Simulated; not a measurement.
CdTe: the effect of functional

Crystal: CdTe.

```
Te Cd
1.0
     4.57065    0.00000    0.00000
    -2.28532    3.95830    0.00000
     0.00000    0.00000    7.49968
Te Cd
2 2
Direct
  0.66667 0.33333 0.87464
  0.33333 0.66667 0.37464
  0.66667 0.33333 0.50036
  0.33333 0.66667 0.00036
```

Measurements of this composition are mostly on another form, of space group No. 216.

The cell isn't the ideal one: volume scaled by 0.96.

Alike in all runs:

```yaml
Program: an electronic-structure code
Task: single point
Potentials_or_basis: all-electron LAPW, scalar-relativistic
Basis_error_allowed: 0.002 eV/atom
k_mesh: 7 × 7 × 4
Occupations: fermi-dirac, width 0.05 eV
Spin: no spin polarisation
```

Question: One run gave: gap on the mesh 0.56 eV; pressure -1.3 GPa. Which functional did it use?
A. PBEsol
B. r2SCAN
C. LDA

Answer: C.

```csv
functional,cutoff,gap on the mesh (eV),pressure (GPa)
LDA,235 eV (chosen from the basis error),0.56,-1.3
PBEsol,235 eV (chosen from the basis error),0.71,0.3
r2SCAN,234 eV (chosen from the basis error),1.35,1.7
```

Caveats: spin-orbit coupling is left out, which moves the levels of the heavy elements.

Wall times with 4 atoms in the input: LDA single point, 32 s; PBEsol single point, 34 s; r2SCAN single point, 37 s. They ran on 2 threads of Arm Neoverse V1. The times give a sense of scale, and aren't a controlled comparison. The hosts were shared, so the times are rough. The program was a development build.
